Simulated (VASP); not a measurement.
**TlBi under changes of volume**

One of the cells (32.437 Å³/atom); the others are scaled copies at fixed shape and fractional positions:

```
Bi Tl
1.0
     4.01814    0.00000    0.00000
     0.00000    4.01814    0.00000
     0.00000    0.00000    4.01814
Bi Tl
1 1
Direct
  0.50000 0.50000 0.50000
  0.00000 0.00000 0.00000
```

The cell comes from a database or a generator and needn't be the stable form of this composition.

```yaml
Program: VASP 6.6.1
Functional: PBE
Potentials_or_basis: VASP PAW PBE potentials, release 64 (Bi_d, Tl_d)
Cutoff: 520 eV
k_mesh: 7 × 7 × 7
Occupations: fermi-dirac, width 0.05 eV
Spin: no spin polarisation
```

```tsv
volume (Å³/atom)	energy over the lowest point (meV/atom)	pressure (GPa)
29.893	12.15	2.3
30.529	4.22	1.4
31.165	0.00	0.5
32.437	?	?
33.073	5.50	-1.5
33.710	12.16	-2.0
```

**Question.** What does the run at 32.437 Å³/atom give?

**Answer.** Energy over the lowest point 1.02 meV/atom; pressure -0.9 GPa.

Worked out: A Birch-Murnaghan fit of order 3 (a polynomial in V^(-2/3)) to the other rows has its minimum at 31.67 Å³/atom with B0 = V·E''(V) = 37 GPa and B' = 5.6. It gives 1.04 meV/atom at 32.437 Å³/atom, against the run's 1.02, and -dE/dV = -0.8 GPa, against -0.9.

Energies are extrapolated to zero smearing.

Cost: 6 timed runs behind this (PBE equation of state; inputs of 2 atoms) needed 26 to 32 s of wall time each (median 27 s), on one MPI rank of AMD EPYC 7R13 (Zen 3). Launch command: `mpirun -np 1 vasp_std > vasp.out`. The hosts were shared with other jobs.
